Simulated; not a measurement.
Al: the effect of functional

Al:

```
Al
1.0
     2.82708    0.00000    0.00000
    -1.41354    2.44832    0.00000
     0.00000    0.00000    9.18599
Al
4
Cartesian
  1.4135 0.8161 6.8895
  0.0000 0.0000 4.5930
  0.0000 1.6322 2.2965
  0.0000 0.0000 0.0000
```

This isn't the form of Al at room conditions, which is fcc.

Alike in all runs:

* Program: an electronic-structure code
* Task: band structure
* Potentials or basis: all-electron LAPW, scalar-relativistic
* Basis error allowed: 0.002 eV/atom
* k mesh: 11 × 11 × 3
* Occupations: fermi-dirac, width 0.05 eV
* Spin: no spin polarisation

One run gave: pressure 0.0 GPa. Which functional did it use?
A. LDA
B. r2SCAN
C. PBEsol

A.

| functional | cutoff | pressure (GPa) |
| --- | --- | --- |
| PBEsol | 122 eV | 2.0 |
| LDA | 123 eV | 0.0 |
| r2SCAN | 122 eV | 0.6 |

Not every run made on this cell is shown here.

Time and hardware: 3 timed runs behind this (inputs of 4 atoms) needed 6.1 to 11 s of wall time each, on 2 threads of AMD EPYC 7R43 (Zen 3). The hosts were shared, and the program was a development build.
